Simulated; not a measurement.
**MoS2: equation of state with r2SCAN**

The system is MoS2.

```
Mo S
1.0
     1.58550    0.91539    6.11500
    -1.58550    0.91539    6.11500
     0.00000   -1.83078    6.11500
Mo S
1 2
Cartesian
  0.0000 0.0000 0.0000
  0.0000 0.0000 4.5862
  0.0000 0.0000 13.7587
```

Measurements of this composition are mostly on another form, of space group No. 194.

```
Program             : unnamed code
Task                : equation of state
Functional          : r2SCAN
Potentials or basis : all-electron LAPW, scalar-relativistic
Basis error allowed : 0.002 eV/atom
k mesh              : 10 × 10 × 10
Occupations         : fermi-dirac, width 0.05 eV
Spin                : no spin polarisation
```

```
Equilibrium volume                        : 18.57 Å³/atom
Bulk modulus at fixed shape and positions : 140 GPa
Pressure derivative of the bulk modulus   : 4.3
```

Energy against volume, from the lowest point:
| volume (Å³/atom) | energy (meV/atom) |
| --- | --- |
| 16.685 | 101.09 |
| 17.040 | 64.07 |
| 17.395 | 36.33 |
| 17.750 | 16.92 |
| 18.105 | 5.07 |
| 18.460 | 0.00 |
| 18.815 | 1.07 |

All runs of the series together: 3.5 min on 2 threads of Arm Neoverse V1, with other jobs on the host.

Caveat: the cell was scaled at fixed shape and fractional positions, which overstates the stiffness of a crystal with free parameters, most of all of layers and chains.
